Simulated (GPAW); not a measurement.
Runs of GPAW 26.7.0 on MgCdS2. It takes space group P4/mmm (No. 123, tetragonal). The conventional cell has a = 3.808 Å, b = 3.808 Å, c = 5.386 Å, α = 90.00°, β = 90.00°, γ = 90.00°. Around Cd (site symmetry 4/mmm) lie 6 S at 2.69 Å. Around S (site symmetry 4/mmm) lie 4 Cd at 2.69 Å and 2 Mg at 2.69 Å. S (site symmetry 4/mmm) has 4 Mg at 2.69 Å and 2 Cd at 2.69 Å as nearest neighbours. Mg (site symmetry 4/mmm) has 6 S at 2.69 Å as nearest neighbours. The cell comes from a database or a generator and needn't be the stable form of this composition.

| cell | target pressure | gap on the mesh (eV) | pressure (GPa) |
| --- | --- | --- | --- |
| relaxed to 5 GPa | 5 GPa | (a) | 4.9 |
| relaxed to 20 GPa | 20 GPa | 0.76 | 20.0 |
| relaxed to 10 GPa | 10 GPa | 0.75 | 10.0 |
| relaxed to 30 GPa | 30 GPa | 0.74 | 30.0 |
| relaxed | - | (b) | 0.0 |
| relaxed to 2 GPa | 2 GPa | 0.69 | 2.0 |

Alike in all rows: task relaxation of cell and atoms; level PBEsol; potentials or basis PAW data sets generated in the run's folder for this functional, pw; no spin polarisation; k mesh 5 × 5 × 4; cutoff (eV) 800; smearing fermi-dirac 0.05 eV.

Problem. Estimate the missing entries.

Solution. (a) 0.72; (b) 0.66.

Caveats: the real-space grid changes only in steps as the cell moves; an odd mesh through Γ misses points on the zone boundary, where band edges often lie.

A k mesh can miss the band edges, and the runs leave out spin-orbit coupling on Cd.

Time and hardware: 6 timed runs behind this (PBEsol cell relaxation; inputs of 4 atoms) took 2.4 to 3.5 min of wall time each (median 2.9 min), on one thread of Intel Xeon Platinum 8259CL (Skylake/Cascade Lake). The hosts were shared with other jobs.
